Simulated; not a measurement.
Steps from a short run of molecular dynamics on a 1×1×1 supercell (7 atoms) of ZnGa2Te4 (I-4), relaxed with r2SCAN; forces from r2SCAN, 4×4×4 mesh, Fermi-Dirac smearing of 0.069 eV, a Langevin thermostat at fixed volume, set at 800 K. Spin polarisation is off, nuclei are classical, and the run is far too short for thermal averages.

Cell vectors in Å:
```
-3.0085  3.0085  5.9507
 3.0085 -3.0085  5.9507
 3.0085  3.0085 -5.9507
```

Q: At 4 fs the positions in Å are
```
Zn  -0.007   0.007   0.003
Ga  -0.014   0.025   5.948
Ga   3.007  -0.005   2.995
Te   1.576  -1.421   7.521
Te   1.598   1.418  -1.568
Te   1.420   1.578   4.378
Te   1.435   4.428   1.565
```
What are the forces, and how far does the free energy (smearing included) lie above that of step 0, with the atoms on their sites?

A: 0.9 meV an atom; forces in eV/Å:
```
Zn   0.014  -0.013   0.003
Ga   0.114  -0.195   0.009
Ga   0.072  -0.012  -0.095
Te  -0.128   0.065   0.041
Te   0.015   0.104  -0.043
Te  -0.024   0.010  -0.053
Te  -0.063   0.040   0.137
```

Q: At 8 fs the positions in Å are
```
Zn  -0.017   0.016   0.006
Ga  -0.030   0.048   5.948
Ga   3.001  -0.011   3.014
Te   1.579  -1.426   7.519
Te   1.602   1.401  -1.561
Te   1.425   1.576   4.385
Te   1.439   4.433   1.553
```
What are the forces, and how far does the free energy (smearing included) lie above that of step 0, with the atoms on their sites?

A: 4.0 meV an atom; forces in eV/Å:
```
Zn   0.042  -0.041   0.008
Ga   0.243  -0.414  -0.014
Ga   0.188  -0.035  -0.182
Te  -0.268   0.124   0.086
Te   0.018   0.225  -0.075
Te  -0.052   0.039  -0.102
Te  -0.170   0.102   0.278
```

Q: At 12 fs the positions in Å are
```
Zn  -0.029   0.025   0.006
Ga  -0.049   0.067   5.950
Ga   2.996  -0.017   3.039
Te   1.582  -1.433   7.518
Te   1.606   1.384  -1.553
Te   1.429   1.574   4.395
Te   1.445   4.439   1.541
```
What are the forces, and how far does the free energy (smearing included) lie above that of step 0, with the atoms on their sites?

A: 9.4 meV an atom; forces in eV/Å:
```
Zn   0.083  -0.074   0.031
Ga   0.401  -0.619  -0.047
Ga   0.292  -0.048  -0.301
Te  -0.408   0.187   0.137
Te   0.029   0.318  -0.100
Te  -0.095   0.054  -0.153
Te  -0.301   0.182   0.433
```

Q: At 16 fs the positions in Å are
```
Zn  -0.045   0.037   0.004
Ga  -0.067   0.081   5.952
Ga   2.991  -0.026   3.066
Te   1.585  -1.439   7.522
Te   1.609   1.369  -1.547
Te   1.433   1.574   4.408
Te   1.451   4.445   1.527
```
What are the forces, and how far does the free energy (smearing included) lie above that of step 0, with the atoms on their sites?

A: 16.8 meV an atom; forces in eV/Å:
```
Zn   0.144  -0.103   0.064
Ga   0.565  -0.802  -0.102
Ga   0.364  -0.043  -0.421
Te  -0.530   0.244   0.187
Te   0.039   0.391  -0.113
Te  -0.142   0.028  -0.225
Te  -0.440   0.284   0.610
```

Q: At 20 fs the positions in Å are
```
Zn  -0.062   0.046  -0.001
Ga  -0.084   0.094   5.954
Ga   2.987  -0.036   3.092
Te   1.585  -1.443   7.525
Te   1.609   1.353  -1.544
Te   1.434   1.575   4.420
Te   1.456   4.453   1.511
```
What are the forces, and how far does the free energy (smearing included) lie above that of step 0, with the atoms on their sites?

A: 25.6 meV an atom; forces in eV/Å:
```
Zn   0.190  -0.111   0.121
Ga   0.707  -0.982  -0.164
Ga   0.414  -0.020  -0.539
Te  -0.621   0.278   0.222
Te   0.072   0.469  -0.117
Te  -0.185  -0.013  -0.307
Te  -0.578   0.380   0.784
```

Time and hardware: the r2SCAN dynamics run behind this (7 atoms in its input) was stopped at its time limit after 7.6 min of wall time on 4 threads of Arm Neoverse N1, with a peak memory of 1.7 GiB. The command was `dft run input.yaml --threads 4 --pin off --max-ram 4608MiB --backend cpu --events-out ev --progress --plain --runs-dir out`. The host was shared, so the time is rough. The program was a development build.
